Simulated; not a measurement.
A run of the program is set up as follows.

The input input.yaml:

```yaml
crystal:
  lattice:
    - [1.5344247749, 0.8859005568, 5.0555035516]
    - [-1.5344247749, 0.8859005568, 5.0555035516]
    - [0.0, -1.7718011137, 5.0555035516]
  atoms:
    - { symbol: W, position: [0.0, 0.0, 0.0] }
    - { symbol: Ti, position: [0.5, 0.5, 0.5] }
    - { symbol: C, position: [0.750628, 0.750628, 0.750628] }
    - { symbol: C, position: [0.249372, 0.249372, 0.249372] }
kpoints:
  mp_grid: { grid: [10, 10, 10] }
scf:
  occupations: { method: fermi_dirac, width: 0.05 }
hamiltonian:
  xc: pbesol
  pseudopotentials: { kind: all_electron, lapw: { basis_error: 0.002 } }
  hubbard:
    sites: [{ species: Ti, l: d, u_eff: 4 }, { species: W, l: d, u_eff: 4 }]
    double_counting: fll
    projectors: ortho-atomic
output:
  forces: true
  stress: true
  eigenvalues: true
  dos: { projected: false, de: 0.2, e_range: [-10, 10] }
  hubbard: {}
```

Potentials or basis: all-electron LAPW, scalar-relativistic.

Run with:

```console
$ dft run input.yaml --threads 2 --pin off --max-ram 8192MiB --backend cpu --events-out ev --progress --plain --runs-dir out
```

(1) Estimate the pressure.

(2) What does it give for the band gap on the k mesh?

(3) Predict the largest force.

## Answers

(1) -5.9 GPa.

(2) none (metal or under the smearing width).

(3) 0.009 eV/Å.

Caveat: U without spin polarisation on a metal has little footing; the U is typed as a test and isn't derived for this compound.

Timing: the run behind this (4 atoms in its input) took 55 s of wall time on 2 threads of Arm Neoverse V2, with a peak memory of 0.92 GiB. The host was shared, and the program was a development build.
